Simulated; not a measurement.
## LaF3 in the Na3As-type structure: what the numbers say

**What was measured.** A cell as deposited of hexagonal LaF3 (space group P6_3/mmc), temperature not stated, from the Crystallography Open Database (1952), has a, c = 4.148, 7.354 Å and 13.70 Å³/atom.

Computed with an electronic-structure code (plane waves, PAW, 420 eV cutoff): PBE, scalar-relativistic, no spin polarisation, Γ-centred 8×8×4 mesh, 0.05 eV Gaussian smearing; PAW files: the program's generated set soft_2.

The start was a prototype's sites filled with these elements; the Crystallography Open Database holds the compound in this structure.

The relaxed structure (symmetry read at 0.01 Å). The structure is hexagonal, space group P6_3/mmc (No. 194). The conventional cell has a = 4.198 Å, b = 4.198 Å, c = 7.385 Å, α = 90.00°, β = 90.00°, γ = 120.00°. La (site symmetry -6m2) has 11 F at 2.42 to 2.73 Å as nearest neighbours. Around F (site symmetry -6m2) lie 3 La at 2.42 Å and 6 F at 2.73 Å. Around F (site symmetry 3m) lie 4 La at 2.43 to 2.73 Å and 7 F at 2.53 to 2.73 Å. (Shells end 15 % past the nearest neighbour.)

**Question.** Should it be a metal or an insulator?

**Answer.** Formal charges La³⁺, F⁻ balance and leave closed shells on every ion, so a band insulator is expected, and the gap is 5.81 eV.

**Question.** What kind of gap is it?

**Answer.** It is indirect: 5.81 eV, against 5.90 eV for the smallest direct gap. Within 0.6 eV of the edges the projected states are 97 % F 2p at the top of the valence band and 98 % La 4f at the bottom of the conduction band. The gap runs from the anion's p states to empty La levels; semilocal functionals put empty 4f levels too low, so in the real crystal the edge is more likely La 5d.

**Question.** How ionic is it?

**Answer.** Bader charges against formal ones: La +2.35 (+3), F −0.78 (−1). The cations give up 78 % of the formal charge; Bader charges stay under formal ones because the anions' density reaches into the cations' basins.

**Question.** How stiff is it, in energy terms?

**Answer.** B0·V0 = 106.7 GPa × 14.09 Å³ = 9.38 eV/atom sets the scale: near the minimum ΔE ≈ ½ B0 V0 x², with x = V/V0 − 1, and a pressure of 1.1 GPa squeezes the volume by about 1 %. At the ends of the curve: x = −5.5 % predicts 14.2 meV/atom and the run gives 15.9; x = +10.0 % predicts 46.8 meV/atom and the run gives 38.7. The lopsidedness is anharmonic: atoms resist being pushed together more than being pulled apart.

All results together:

| Item | Value |
| --- | --- |
| Volume | 14.09 Å³/atom |
| Band gap | 5.81 eV |
| Smallest direct gap | 5.90 eV |
| Bader charges | La 2.35; F -0.77, -0.79 e |
| f electrons (orthogonalised atomic orbitals) | La 0.24 |
| Formation energy from the elements (0 K, uncorrected) | -4.12 eV/atom |
| Bulk modulus (Birch–Murnaghan) | 107 GPa |
| Pressure derivative B0′ | 5.0 |
| Shear modulus (Hill) | 20 GPa |
| Young's modulus | 57 GPa |
| Poisson's ratio | 0.41 |
| Elastically stable | yes |

**Against experiment.** PBE gives 4.198, 7.385 Å and 14.09 Å³/atom, +2.9 % in volume (+0.9 % in length) from the database's cell. PBE usually overestimates volumes by a few per cent. The static lattice also lacks zero-point motion and thermal expansion, roughly 0.8 to 2.1 % in volume at 300 K (room temperature assumed) by Grüneisen's rule, γ·3k_BT/(B0·V0) with γ of 1 to 2.5, so its own overestimate is larger than the figure.

Semilocal functionals underestimate band gaps, commonly by a third or more. These numbers lack spin–orbit coupling.

Wall-clock times with 8 atoms in the input, where recorded: PBE fixed-volume relaxation (7 runs), 8.8 to 11 s each; PBE single point, 23 s; PBE elastic-constant run, 2.2 min. They ran on 4 threads of Arm Neoverse V1. Launch command: `dft run input.yaml --threads 4 --pin off --max-ram 8192MiB --backend cpu --events-out ev --progress --plain --runs-dir out`. The times give a sense of scale, and aren't a controlled comparison. The hosts were shared, and the program was a development build.
